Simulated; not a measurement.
# A vibration from a frozen displacement in TiSi

Computed with an electronic-structure code, DFT PBEsol, scalar-relativistic, plane waves, PAW. Settings: plane waves to 420 eV, k-mesh 18×18×12 (Γ-centred), Gaussian smearing 0.15 eV. No spin polarisation. Energies are free energies at this smearing, counted from the undisturbed cell; pressure is positive in compression.

The undisturbed cell (as given, not relaxed at this level; it stands at -4.3 GPa, and it needn't be the usual structure):

```yaml
crystal:
  lattice:
    - [1.81618, -2.11762, 0.00000]
    - [1.81618, 2.11762, 0.00000]
    - [0.00000, 0.00000, 3.80393]
  atoms:
    - { symbol: Ti, position: [0.50000, 0.50000, 0.00000] }
    - { symbol: Si, position: [0.00000, 0.00000, 0.50000] }
```

Every Si atom is moved by x along the Cartesian unit vector (0.577, 0.577, 0.577); the cell and all other atoms stay fixed. The cell's volume is 29.26 Å³; the moved atoms weigh 28.085 u together and the others 47.867 u. Some rows repeat others by symmetry and weren't run.

```
  x (Å)  ΔE (meV/cell) total force on the moved atoms along the move (eV/Å) pressure (GPa)
-0.3000         235.59                                                1.6856         -0.0105
-0.2625         177.27                                                1.4285         -1.0360
-0.2250         128.23                                                1.1895         -1.9173
-0.1875          87.86                                                0.9663         -2.6576
-0.1500          55.60                                                0.7564         -3.2592
-0.1125          30.99                                                0.5574         -3.7240
-0.0750          13.69                                                0.3668         -4.0541
-0.0375           3.41                                                0.1820         -4.2517
 0.0000           0.00                                                0.0000         -4.3176
 0.0375           3.41                                               -0.1820         -4.2517
 0.0750          13.69                                               -0.3668         -4.0541
 0.1125          30.99                                               -0.5574         -3.7240
 0.1500          55.60                                               -0.7564         -3.2592
 0.1875          87.86                                               -0.9663         -2.6576
 0.2250         128.23                                               -1.1895         -1.9173
 0.2625         177.27                                               -1.4285         -1.0360
 0.3000         235.59                                               -1.6856         -0.0105
```

Task: What frequency belongs to this motion?

Result: The force constant is k = −dF/dx = 4.853 eV/Å², from the parabola through x = -0.0375, 0 and 0.0375. In every cell the moved atoms swing against the rest, so the mass is μ = m₁m₂/(m₁ + m₂) = 17.700 u, and ν̃ = 521.5 cm⁻¹ × √(|k|/μ) = 273 cm⁻¹, at this cell's pressure of -4.3 GPa. The pattern needn't be a normal mode: ν̃² is then a weighted mean of the squared nonzero frequencies at the zone centre of this cell, so it lies between the lowest and the highest of them.

Task: How far does the harmonic law reach?

Result: At x = -0.300 Å, kx²/2 = 218.38 meV against the computed 235.59 meV (+7.9 %): the well is still close to harmonic there.

Task: The pressure changes with x². What does that say about the frequency under compression?

Result: With E = k(V)x²/2, k ∝ V^(−2γ) and x scaling with the cell as V^(1/3), P − P0 = −∂E/∂V = (2γ − 2/3) ΔE/V. At x = 0.0750 Å, V(P − P0) = 29.26 × 0.26356 / 160.2 eV = 48.13 meV and ΔE = 13.69 meV, so γ = 1/3 + V(P − P0)/(2ΔE) = 2.09. This is the Grüneisen parameter of the motion under uniform scaling of the cell: shrinking the cell evenly by 1 % in volume raises the frequency by about 2.09 %.

In a metal these slopes depend on the k mesh and the smearing.

Timing: 9 of the runs behind this (PBEsol single point; inputs of 2 atoms) took 7.9 to 29 s of wall time each (median 29 s), on one thread of Intel Xeon 6975P-C (Granite Rapids). Launch command: `dft run input.yaml --threads 1 --pin off --max-ram 2560MiB --backend cpu --events-out ev --progress --plain --runs-dir out`. The hosts were shared, and the program was a development build.
